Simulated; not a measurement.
Two inputs for SrH2I2O7

This input was run with an electronic-structure code:

```yaml
crystal:
  lattice:
    - [6.5505839142, -3.874, 0.0]
    - [6.5505839142, 3.874, 0.0]
    - [-6.020118224, 0.0, 6.5554188775]
  atoms:
    - { symbol: Sr, position: [0.8468582895, 0.1531417105, 0.75] }
    - { symbol: Sr, position: [0.1531417105, 0.8468582895, 0.25] }
    - { symbol: H, position: [0.2142035824, 0.7284040967, 0.636223348] }
    - { symbol: H, position: [0.2715959033, 0.7857964176, 0.863776652] }
    - { symbol: H, position: [0.7857964176, 0.2715959033, 0.363776652] }
    - { symbol: H, position: [0.7284040967, 0.2142035824, 0.136223348] }
    - { symbol: I, position: [0.2793166211, 0.3467330838, 0.7994883165] }
    - { symbol: I, position: [0.6532669162, 0.7206833789, 0.7005116835] }
    - { symbol: I, position: [0.7206833789, 0.6532669162, 0.2005116835] }
    - { symbol: I, position: [0.3467330838, 0.2793166211, 0.2994883165] }
    - { symbol: O, position: [0.2272404506, 0.403004207, 1.0020622078] }
    - { symbol: O, position: [0.596995793, 0.7727595494, 0.4979377922] }
    - { symbol: O, position: [0.7727595494, 0.596995793, -0.0020622078] }
    - { symbol: O, position: [0.403004207, 0.2272404506, 0.5020622078] }
    - { symbol: O, position: [0.5860588851, 0.2571252803, 0.912452059] }
    - { symbol: O, position: [0.7428747197, 0.4139411149, 0.587547941] }
    - { symbol: O, position: [0.4139411149, 0.7428747197, 0.087547941] }
    - { symbol: O, position: [0.2571252803, 0.5860588851, 0.412452059] }
    - { symbol: O, position: [0.2094607276, 0.0769855558, 0.6220966076] }
    - { symbol: O, position: [0.9230144442, 0.7905392724, 0.8779033924] }
    - { symbol: O, position: [0.7905392724, 0.9230144442, 0.3779033924] }
    - { symbol: O, position: [0.0769855558, 0.2094607276, 0.1220966076] }
    - { symbol: O, position: [0.1704084825, 0.8295915175, 0.75] }
    - { symbol: O, position: [0.8295915175, 0.1704084825, 0.25] }
kpoints:
  mp_grid: { grid: [3, 3, 3] }
scf:
  occupations: { method: fermi_dirac, width: 0.02 }
  max_iter: 50
hamiltonian:
  xc: pbe
  pseudopotentials: { kind: paw }
  hubbard: { sites: [{ species: I, l: p, u_eff: -5.0 }] }
output:
  forces: true
  stress: true
  populations: true
  efg:
    quadrupole_moments_barn: { Sr: 0.305, H: 0.00285783, I: -0.68822, O: -0.02558 }
    contact_densities: true
```

It converged. Of its output the block on the nuclei alone is shown, without the SCF iterations, energies, forces and stress (one atom of each set):

```
--- PAW observables at the nuclei: V_zz in 10²¹ V/m², potentials from the cell's mean, atoms counted from 1 ---
  atom   1  Sr V_zz =    +7.570733   η = 0.0171   by run symmetry: allowed   C_q = +55.8331 MHz
            electrostatic potential = -5508.666361 V   contact ρ = 401061.203230 e/Å³
  atom   3  H  V_zz =    +3.471021   η = 0.1182   by run symmetry: allowed   C_q = +0.2399 MHz
            electrostatic potential = -40.155139 V   contact ρ = 2.898695 e/Å³
  atom   7  I  V_zz =   -40.357615   η = 0.1604   by run symmetry: allowed   C_q = +671.5945 MHz
            electrostatic potential = -8883.851100 V   contact ρ = 1603992.372057 e/Å³
  atom  11  O  V_zz =   +14.500343   η = 0.0864   by run symmetry: allowed   C_q = -8.9688 MHz
            electrostatic potential = -622.144807 V   contact ρ = 2160.453757 e/Å³
  atom  15  O  V_zz =   +13.390692   η = 0.0813   by run symmetry: allowed   C_q = -8.2824 MHz
            electrostatic potential = -621.943945 V   contact ρ = 2160.198870 e/Å³
  atom  19  O  V_zz =   +13.858686   η = 0.1384   by run symmetry: allowed   C_q = -8.5719 MHz
            electrostatic potential = -622.257722 V   contact ρ = 2160.507172 e/Å³
  atom  23  O  V_zz =   -13.698822   η = 0.8280   by run symmetry: allowed   C_q = +8.4730 MHz
            electrostatic potential = -622.022519 V   contact ρ = 2154.492991 e/Å³
```

(1) Can these gradients be trusted, and how do they compare with a run on standard settings?

## Answers

(1) No. Against the standard input the change is `hamiltonian.hubbard`: not typed → {sites: [{species: I, l: p, u_eff: -5.0}]}; `scf.max_iter`: not typed → 50. A site carries the number of its first atom; V_zz in 10²¹ V/m².

| site | V_zz standard | η standard | V_zz here | η here |
| --- | --- | --- | --- | --- |
| Sr | 7.57 | 0.01 | 7.57 | 0.02 |
| H | 3.47 | 0.12 | 3.47 | 0.12 |
| I | -51.0 | 0.12 | -40.4 | 0.16 |
| O11 | 14.60 | 0.08 | 14.50 | 0.09 |
| O15 | 13.57 | 0.07 | 13.39 | 0.08 |
| O19 | 13.98 | 0.13 | 13.86 | 0.14 |
| O23 | -13.71 | 0.83 | -13.70 | 0.83 |

The largest change of V_zz is on I, from -51.0 to -40.4. In per cent, |V_zz| changes by 0 on Sr, 0 on H, -21 on I, -1 to 0 on O (all sites that start above 0.5). At these positions, which the reference run relaxed to, the changed run has forces up to 0.3 eV/Å, so its atoms aren't at their own equilibrium. The changed input holds a negative U, so its numbers aren't properties of the crystal.

On the reference run: Without spin–orbit coupling the gradients at and beside I can be off by some per cent, at some sites by more. The lattice is static: at room temperature water may turn and average the couplings of its hydrogen.

Run times: of two timed runs behind this (inputs of 24 atoms), the shorter needed 48 s of wall time and the longer 2.1 min, on one thread of Arm Neoverse V2. Launch command: `dft run input.yaml --threads 1 --pin off --max-ram 3072MiB --backend cpu --events-out ev --progress --plain --runs-dir out`. The hosts were shared, so the times are rough. The program was a development build.
